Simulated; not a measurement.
Input and command of a plane-wave DFT calculation:

```yaml
crystal:
  lattice:
    - [4.1252147991, 0.0, 0.0]
    - [-2.0626073996, 3.5725408121, 0.0]
    - [0.0, 0.0, 6.9562924231]
  atoms:
    - { symbol: Cd, position: [0.0, 0.0, 0.4866761119] }
    - { symbol: Cd, position: [0.3333333333, 0.6666666667, 0.0085163966] }
    - { symbol: Se, position: [0.3333333333, 0.6666666667, 0.6290715821] }
    - { symbol: S, position: [0.0, 0.0, 0.1237349095] }
basis:
  ecutwfc: 420
kpoints:
  mp_grid: { grid: [6, 6, 4] }
hamiltonian:
  xc: pbesol
scf:
  occupations: { method: gaussian, width: 0.02 }
output:
  forces: true
  stress: true
  eigenvalues: true
  write_density: true
  write_potential: true
  elf: true
  volumetric_format: npy
relax:
  adjacent_minimum: "off"
  f_tol: 0.008
  max_steps: 40
  cell: { stress_tol: 0.015, fix: [a, b, gamma] }
```

```bash
dft run input.yaml --threads 1 --pin off --max-ram 2560MiB --backend cpu --events-out ev --progress --plain --runs-dir out
```

Processor: Arm Neoverse V2, 1 thread, on a host shared with other jobs.

Problem. Estimate time, memory and problem size.

Solution. About 46 s on 1 thread of Arm Neoverse V2, with other jobs on the host, peak memory 0.39 GiB. It solves 38 bands at 24 k points (the mesh reduced by the symmetry that the task leaves, which can be less than the crystal's) with about 2003 plane waves (on the last cell), in 34 SCF iterations over 6 ionic steps.
